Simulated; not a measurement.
**How much do the gradients of La3NbO7 depend on the method?**

Cell: a COD entry, its atoms then relaxed with PBE in this cell.

```cif
data_La3NbO7
_symmetry_space_group_name_H-M 'Cmcm'
_symmetry_Int_Tables_number 63
_cell_length_a 11.1670
_cell_length_b 7.6290
_cell_length_c 7.7530
_cell_angle_alpha 90.000
_cell_angle_beta 90.000
_cell_angle_gamma 90.000
loop_
_atom_site_label
_atom_site_type_symbol
_atom_site_symmetry_multiplicity
_atom_site_Wyckoff_symbol
_atom_site_fract_x
_atom_site_fract_y
_atom_site_fract_z
La1 La 4 a 0.0000 0.0000 0.0000
La3 La 8 g 0.7266 0.7974 0.2500
Nb Nb 4 b 0.5000 0.0000 0.0000
O9 O 16 h 0.6249 0.8149 0.9661
O17 O 4 c 0.5000 0.9354 0.2500
O19 O 8 g 0.1304 0.0242 0.2500
```

One atom of each set is listed; the run and its k-mesh use a cell of 22 atoms with edges of 6.76, 6.76, 7.75 Å.

First run. All values are calculated (DFT, PBE, plane waves and PAW, scalar-relativistic, 420 eV cutoff, Γ-centred 4×4×3 k-points, Fermi–Dirac smearing 0.02 eV), not measured.

```csv
site,V_zz (10²¹ V/m²),η
La1,-20.7,0.94
La3,18.20,0.76
Nb,3.89,0.75
O9,1.20,0.90
O17,-1.89,0.42
O19,-1.06,0.91
```

Second run. The same atoms and settings, except that the functional is r2SCAN and the cutoff is 500 eV.

(1) What does the second run give?

Answers

(1) 

```
site   V_zz     η  change of V_zz
 La1  -21.2  0.93           -0.50
 La3  18.76  0.75           +0.56
  Nb   3.99  0.81           +0.10
  O9   1.25  0.75           +0.05
 O17  -1.90  0.21           -0.01
 O19  -1.11  0.98           -0.05
```

The largest change of V_zz is on La3, from 18.20 to 18.76. In per cent, |V_zz| changes by +2 to +3 on La, +3 on Nb, +1 to +5 on O (all sites that start above 0.5). Where |V_zz| stays above 0.1, η moves most on O17, from 0.42 to 0.21.

Without spin–orbit coupling (the program notes it for La and Nb) the gradients can shift by some per cent, and by up to a factor of two, as the program warns. The database positions were far from equilibrium, so the relaxed structure may not be the compound's real one.

Cost: of two timed runs behind this (inputs of 22 atoms), the shorter needed 2.2 min of wall time and the longer 3.9 min, on one thread of Arm Neoverse V1. Launch command: `dft run input.yaml --threads 1 --pin off --max-ram 3072MiB --backend cpu --events-out ev --progress --plain --runs-dir out`. The hosts were shared, so the times are rough. The program was a development build.
